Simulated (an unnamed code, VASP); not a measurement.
Given: the input of a run of the unnamed code on Fe.

Contents of input.yaml:

```yaml
crystal:
  lattice:
    - [-1.443, 1.443, 1.443]
    - [1.443, -1.443, 1.443]
    - [1.443, 1.443, -1.443]
  atoms:
    - { symbol: Fe, position: [0.0, 0.0, 0.0], spin: 3.0 }
hamiltonian:
  xc: lda
  pseudopotentials: { kind: paw }
magnetization:
  spin_polarized: true
kpoints:
  mp_grid: { grid: [13, 13, 13] }
scf:
  occupations: { method: fermi_dirac, width: 0.05 }
output:
  forces: true
  stress: true
  eigenvalues: true
```

Potentials or basis: unnamed-code PAW.

Command:

```sh
$ dft run input.yaml --threads 2 --pin off --max-ram 5632MiB --backend cpu --events-out ev --progress --plain --runs-dir out
```

Task: Set up the same calculation for VASP 6.6.1. Potentials there: VASP PAW LDA potentials, release 64 (Fe).

Result: As run (the cutoff follows the program's own potentials):

File INCAR:

```
SYSTEM = Fe
PREC = Accurate
ENCUT = 520
EDIFF = 1E-7
ISMEAR = -1
SIGMA = 0.05
LREAL = .False.
LASPH = .True.
NELM = 150
ALGO = Fast
ISIF = 2
LWAVE = .False.
LCHARG = .False.
ISPIN = 2
MAGMOM = 3
LORBIT = 11
LMAXMIX = 4
GGA = CA
NBANDS = 14
```

Contents of KPOINTS:

```
Automatic mesh
0
Gamma
  13 13 13
  0 0 0
```

POSCAR

```
Fe
1.0
   -1.4430000000      1.4430000000      1.4430000000
    1.4430000000     -1.4430000000      1.4430000000
    1.4430000000      1.4430000000     -1.4430000000
Fe
1
Direct
    0.0000000000      0.0000000000      0.0000000000
```

Potentials or basis: VASP PAW LDA potentials, release 64 (Fe).

The run is started by

```bash
$ cat potpaw_LDA.64/Fe/POTCAR > POTCAR
$ mpirun -np 1 vasp_std > vasp.out
```

Both were run:

|  | VASP | unnamed code | unnamed code less VASP |
| --- | --- | --- | --- |
| gap on the k mesh at the Fermi level (eV) | none | none | - |
| pressure (GPa) | -26.7 | -25.9 | +0.83 |
| net moment per atom (μB) | 2.16 | 2.20 | +0.041 |
| size of the moment on the site where the two differ most (μB) | 2.15 | 2.23 | +0.082 |

Site moments also hang on the region over which each program counts them. A gap of «none» marks a metal or a gap that the smearing closes. The two sets of potentials don't hold the same shells in valence.

Caveats: so large a pressure means that the cell lies far from this level's equilibrium, or that cutoff or potentials fall short (VASP); the PAW data sets come from PBE, with cores solved anew for the run's functional, which leaves a small shift of forces and pressure (unnamed code).

How long it took:

- unnamed code: 0.86 s of wall time on 2 threads of an Intel Xeon 6975P-C (Granite Rapids), started by `dft run input.yaml --threads 2 --pin off --max-ram 5632MiB --backend cpu --events-out ev --progress --plain --runs-dir out`.

Each run was timed once on a shared host, so it is rough. A time includes anything else that the run computed. The unnamed code was a development build.
